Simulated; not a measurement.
The system is Cr.

```
CELL_PARAMETERS angstrom
2.71400 0.00000 0.00000
-1.35700 2.35039 0.00000
0.00000 0.00000 4.41000
ATOMIC_POSITIONS crystal
Cr 0.66667 0.33333 0.75000
Cr 0.33333 0.66667 0.25000
```

This isn't the form of Cr at room conditions, which is bcc.

Base run:

| Property | Result |
| --- | --- |
| Program | unnamed code |
| Functional | PBEsol |
| Potentials or basis | all-electron LAPW, non-relativistic |
| Cutoff | 255 eV (chosen from the basis error) |
| Basis error allowed | 0.001 eV/atom |
| k mesh | 11 × 11 × 6 |
| Occupations | fermi-dirac, width 0.05 eV |
| Spin | collinear spin, ferromagnetic start |
| Starting moments | [3.0, 3.0] μB |

Its results: pressure -30.3 GPa; net moment 1.71 μB per cell; site moments Cr +0.82 μB.

Task: The run is repeated on the same cell with these changes: potentials or basis from all-electron LAPW, non-relativistic to all-electron PAW datasets made for the crystal. What comes out?

Result: Pressure -32.1 GPa; net moment 1.65 μB per cell; site moments Cr +0.76 μB.

Caveats: the pressure on the cell as given is tens of GPa.

Run times: of two timed runs behind this (PBEsol band structure; inputs of 2 atoms), the shorter needed 19 s of wall time and the longer 41 s, on 2 threads of Arm Neoverse V2. The hosts were shared, and the program was a development build.
